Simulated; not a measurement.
S as a substitutional atom in several crystals

Calculated with a plane-wave PAW code (scalar-relativistic, PAW set soft_2), not measured. Atoms are relaxed in small periodic supercells at the host's cell. Formation energies are those of the neutral defect, with atoms from and to the elements' standard states and no corrections; they are left out where an element with a U changes, an open 4f shell is known to end too high at times, atoms moved far or the cell holds a carrier in a band. Distances are those to the atoms of the nearest element, out to 1.25 times the shortest (mean and range); atoms of other elements can lie among them. They are left out where the atom moved off its site or the cell is too small to hold the shell. Moments under 0.05 μB aren't shown.

| host | gap of the host (eV) | method | host atoms | formation energy (eV) | nearest element, host → defect (Å) | notes |
| --- | --- | --- | --- | --- | --- | --- |
| ZrSiO4 (group 141), on O | 4.6 | PBE | 36 | ? | ? | a |
| MgO (group 225), on O | 4.5 | PBE | 32 | 5.20 | 6 Mg: 2.13 → 2.28 | a |
| HfO2 (group 14), on O | 4.0 | PBE | 24 | 5.75 | 4 Hf: 2.22 (2.16 to 2.27) → 2.37 (2.29 to 2.44) | b |
| HfO2 (group 14), on O | 4.0 | PBEsol | 24 | 5.95 | 4 Hf: 2.19 (2.14 to 2.23) → 2.35 (2.26 to 2.43) | b |
| BaTiO3 (group 38), on O | 2.4 | PBE | 30 | 4.00 | 2 Ti: 2.06 (1.85 to 2.27) → 2.30 (2.29 to 2.32) | a |
| Ga2O3 (group 12), on O | 2.2 | PBEsol | 40 | 4.04 | 3 Ga: 1.88 (1.84 to 1.94) → 2.17 (2.15 to 2.19) | b |
| BaTiO3 (group 38), on O | 2.1 | PBEsol | 30 | 4.45 | 2 Ti: 2.01 (1.87 to 2.15) → 2.24 | a |
| TiO2 (group 141), on O | 2.1 | PBE | 30 | 4.58 | 3 Ti: 1.96 (1.95 to 2.00) → 2.26 (2.24 to 2.31) | a |

Notes: a, atoms kept the symmetry of the start, so a distorted state could lie lower; b, one start alone.

Problem. Fill in the withheld row.

Solution. formation energy (eV): 5.60; nearest element, host → defect (Å): 1 Si: 1.64 → 1.99.

Among the PBE rows the formation energy rises in the order BaTiO3 (group 38), on O (4.00), TiO2 (group 141), on O (4.58), MgO (group 225), on O (5.20), ZrSiO4 (group 141), on O (5.60), HfO2 (group 14), on O (5.75).

Caveats: small cells.

Timing: 33 of the runs behind this (inputs of 2 to 40 atoms) needed 0.51 to 61 s of wall time each (median 11 s), on 8 threads of various AMD EPYC and Arm Neoverse processors. Of these: PBE single point (5 runs, 24 to 36 atoms), 1.6 to 7 s each; PBEsol single point (3 runs, 24 to 40 atoms), 4.4 to 4.7 s each; PBEsol cell relaxation (3 runs, 5 to 12 atoms), 9.8 to 55 s each; PBE cell relaxation (6 runs, 2 to 12 atoms), 1.4 to 28 s each; PBE relaxation (5 runs, 24 to 36 atoms), 6.1 to 49 s each; PBEsol relaxation (3 runs, 24 to 40 atoms), 32 to 61 s each. The times give a sense of scale, and aren't a controlled comparison. The machines were shared, so the times are rough. The program was a development build.
